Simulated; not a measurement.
# AgAu: equation of state with LDA

Crystal: AgAu.

```
Au Ag
1.0
     2.93517    0.00000    0.00000
    -1.46758    2.54193    0.00000
     0.00000    0.00000    4.69691
Au Ag
1 1
Direct
  0.66667 0.33333 0.00000
  0.00000 0.00000 0.50000
```

The cell comes from a database or a generator and needn't be the stable form of this composition.

```
Program             : unnamed code
Task                : equation of state
Functional          : LDA
Potentials or basis : all-electron LAPW, scalar-relativistic
Basis error allowed : 0.001 eV/atom
k mesh              : 10 × 10 × 6
Occupations         : fermi-dirac, width 0.05 eV
Spin                : no spin polarisation
```

```
Equilibrium volume                        : 16.32 Å³/atom (rough: see the caveat)
Bulk modulus at fixed shape and positions : 160 GPa (rough)
```

Energy against volume, from the lowest point:
| volume (Å³/atom) | energy (meV/atom) |
| --- | --- |
| 16.470 | 0.00 |
| 16.821 | 6.53 |
| 17.171 | 19.22 |
| 17.522 | 37.23 |
| 17.872 | 59.87 |
| 18.223 | 86.51 |
| 18.573 | 116.60 |

All runs of the series together: 5.2 min on 1 thread of Intel(R) Xeon(R) Processor @ 2.70GHz, with other jobs on the host.

Caveat: the minimum lies near or beyond the end of the volumes run; the cell was scaled at fixed shape and fractional positions, which overstates the stiffness of a crystal with free parameters, most of all of layers and chains. Spin-orbit coupling is left out, which matters for the levels of Au.
